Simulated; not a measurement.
**Stress against strain in Se**

```xyz
6
Lattice="5.6810 3.2799 1.4763 -5.6810 3.2799 1.4763 0.0000 -6.5599 1.4763" Properties=species:S:1:pos:R:3 pbc="T T T"
Se    0.6712   -4.5696    2.0098
Se    3.6218    2.8661    2.0098
Se   -4.2930    1.7035    2.0098
Se   -0.6712    4.5696    2.4192
Se   -3.6218   -2.8661    2.4192
Se    4.2930   -1.7035    2.4192
```

Atom numbers follow the list: Se1, Se2, Se3, Se4, Se5, Se6.

The cell is COD entry 9013138, as deposited and not checked against the literature; nothing was relaxed.

The calculation used an electronic-structure code, DFT, PBEsol, all-electron LAPW, scalar-relativistic.

Sampling and basis: a Γ-centred 6×6×6 k mesh, Fermi–Dirac smearing of 0.01 eV, basis error target 1 meV/atom, no spin polarisation.

The strain is applied along the Cartesian axes of the cell as listed (the other components stay zero). Fractional coordinates are held (clamped ions).

σ is the change of stress from the unstrained cell, whose pressure is 0.10 GPa (positive in compression); in σ tension is positive, so slopes are stress–strain coefficients at that pressure.

Only quantities that a quadratic follows smoothly over the whole series are listed; rougher ones are left out.

```
    εzz  σzz (GPa)  σxx (GPa)
-0.0300      -1.02      -1.07
-0.0200      -0.67      -0.70
 0.0000       0.00       0.00
 0.0100       0.31       0.33
 0.0200       0.62       0.65
 0.0300       0.91       0.95
```

Question: Fit the series and read off the stiffness at zero strain.

Answer: Least-squares fits y = p0 + p1 x + p2 x² to the rows give σzz (GPa): p1 = 32.2, p2 = -58; σxx (GPa): p1 = 33.7, p2 = -67. So C33 = 32 GPa and C13 = 34 GPa, for these axes.

Question: One run, at εzz = -0.0100, is withheld. Predict its row.

Answer: The fits give -0.33, -0.34; the run gave -0.33, -0.34.

Timing: 7 timed runs behind this (inputs of 6 atoms) needed 96 s to 3.3 min of wall time each (median 2 min), on 2 threads of various Arm Neoverse and Intel Xeon processors. Launch command: `dft run input.yaml --threads 2 --pin off --max-ram 8192MiB --backend cpu --events-out ev --progress --plain --runs-dir out`. The hosts were shared, so the times are rough. The program was a development build.
